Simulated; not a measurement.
# Defect calculation, host Si

These are results of DFT PBE, scalar-relativistic, plane waves, PAW, not measurements. Settings: 420 eV cutoff, 2×2×2 k-mesh, Gaussian smearing of 0.01 eV, collinear spin in charge 0 alone.

Host crystal, relaxed:

```xyz
2
Lattice="0.0000 2.7350 2.7350 2.7350 0.0000 2.7350 2.7350 2.7350 0.0000" Properties=species:S:1:pos:R:3 pbc="T T T"
Si    4.1026    4.1026    4.1026
Si    2.7350    2.7350    2.7350
```

Supercell of 16 atoms, rows in host cell vectors: 0 -2 2; 0 0 2; -2 0 2. Atoms relax at the host's cell from a start displaced at random by 0.06 Å near the defect, so other minima may exist. The cell is small, so energies carry finite-size errors of tenths of an eV. The host's Kohn–Sham gap is 0.61 eV. Atoms are taken from and returned to the elements' standard states. Charged cells are corrected for image charges with the computed static dielectric tensor (mean 13.0) and aligned with the host's potential at far atoms (alignment terms reach 0.07 eV; the program doubts the alignment in some charges, where it is up to 0.07 eV). No band-filling term is added, and the Fermi level counts from the host's valence band top.

The defect is a foreign atom on a Si site at (0.750, 0.750, 0.750) of the host cell.

| charge | E_f at the valence band top (eV) | over the neutral state (eV) | moment (μB) | largest move (Å) | atoms near the site |
| --- | --- | --- | --- | --- | --- |
| +1 | -0.20 | -0.27 | 0.00 | 0.03 | 4 Si at 2.39 Å |
| 0 | 0.08 | 0.00 | 0.50 | 0.05 | 1 Si at 2.38 Å, 2 Si at 2.39 Å, 1 Si at 2.40 Å |

Among the charges computed the stable one is +1 at the valence band top, changing to 0 at 0.27 eV. In charge 0 the cell has partly filled bands: a level of the defect may be part filled, the carrier may sit in the host's bands, or levels may cross between the k points, so transitions that involve it are doubtful. Fractional moments come from partly filled bands of the small cell.

**Question.** Which element is it? Judge by the nearest distance in charge 0 and covalent radii.
A. Ba
B. Nb
C. Na
D. P
E. Rb

**Answer.** D. The nearest neighbour is Si at 2.38 Å, and the summed covalent radii with Si are 3.26 Å for Ba, 2.77 Å for Na, 2.75 Å for Nb, 2.18 Å for P, 3.31 Å for Rb, so P fits best. Bonds can miss such sums by a tenth of an ångström or more.

Cost: 3 runs of about 8.4 core-minutes in all, on Intel Xeon Processor @ 2.10GHz (Emerald Rapids) (shared hosts).